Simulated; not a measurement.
**How much do the gradients of Na₂SO₄ depend on the method?**

Cell: an entry of the Crystallography Open Database (COD), its atoms then relaxed with PBE in this cell.

```
Na S O
1.0
     0.00000    4.87500    6.14500
     2.92500    0.00000    6.14500
     2.92500    4.87500    0.00000
Na S O
4 2 8
Direct
  0.68419 0.31581 0.68419
  0.31581 0.68419 0.31581
  0.56581 0.93419 0.56581
  0.93419 0.56581 0.93419
  0.00000 0.00000 0.00000
  0.25000 0.25000 0.25000
  0.98833 0.87435 0.83039
  0.83039 0.30693 0.98833
  0.30693 0.83039 0.87435
  0.87435 0.98833 0.30693
  0.26167 0.37565 0.41961
  0.41961 0.94307 0.26167
  0.94307 0.41961 0.37565
  0.37565 0.26167 0.94307
```

Sites (sets of like atoms) are named by element and the number of their first atom in this list.

First run. The numbers come from a DFT calculation (PBE, plane waves and PAW, scalar-relativistic, 420 eV cutoff, Γ-centred 5×5×5 k-points, Fermi–Dirac smearing 0.02 eV).

```csv
site,atom,V_zz (10²¹ V/m²),η
Na,1,-1.14,0.61
S,5,0.30,0.63
O,7,13.58,0.10
```

Second run. The same atoms and settings, except that the functional is LDA.

(1) What does the second run give?

Answers

(1) 

```csv
site,atom,V_zz,η,change of V_zz
Na,1,-1.07,0.62,+0.07
S,5,0.32,0.62,+0.02
O,7,13.19,0.11,-0.39
```

The largest change of V_zz is on O, from 13.58 to 13.19. In per cent, |V_zz| changes by -7 on Na, -3 on O (all sites that start above 0.5).

For the second run: At this cell the principal stresses reach 5 GPa in size with LDA, which can matter for small gradients. The largest force is 0.6 eV/Å, so the atoms aren't at the calculated equilibrium and relaxing them would move these values.

Time and hardware: of two timed runs behind this (inputs of 14 atoms), the shorter took 18 s of wall time and the longer 44 s, on one thread of Arm Neoverse V2. Launch command: `dft run input.yaml --threads 1 --pin off --max-ram 2560MiB --backend cpu --events-out ev --progress --plain --runs-dir out`. The hosts were shared with other jobs. The program was a development build.
